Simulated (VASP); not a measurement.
# HfGeTe: equation of state with PBE

HfGeTe:

```
CELL_PARAMETERS angstrom
3.87000 0.00000 0.00000
0.00000 3.87000 0.00000
0.00000 0.00000 8.50000
ATOMIC_POSITIONS crystal
Hf 0.50000 0.00000 0.75900
Hf 0.00000 0.50000 0.24100
Te 0.50000 0.00000 0.38000
Te 0.00000 0.50000 0.62000
Ge 0.50000 0.50000 0.00000
Ge 0.00000 0.00000 0.00000
```

```yaml
Program: VASP 6.6.1
Task: equation of state
Functional: PBE
Potentials_or_basis: VASP PAW PBE potentials, release 64 (Hf_pv, Te, Ge_d)
Cutoff: 520 eV
k_mesh: 7 × 7 × 3
Occupations: fermi-dirac, width 0.05 eV
Spin: no spin polarisation
```

The equilibrium volume is 21.67 Å³/atom, the bulk modulus at fixed shape and positions is 96 GPa and the pressure derivative of the bulk modulus is 4.3.

Energy against volume, from the lowest point:
```
volume (Å³/atom)  energy (meV/atom)
          19.944              47.69
          20.369              26.14
          20.793              11.45
          21.217               2.93
          21.642               0.00
          22.066               2.09
          22.490               8.71
```

All runs of the series together: 15 min on 1 thread of AMD EPYC 7R13 Processor (Zen 3), on a shared host.

Caveat: the cell was scaled at fixed shape and fractional positions, which overstates the stiffness of a crystal with free parameters, most of all of layers and chains. Spin-orbit coupling is left out, which matters for the levels of Hf, Te.
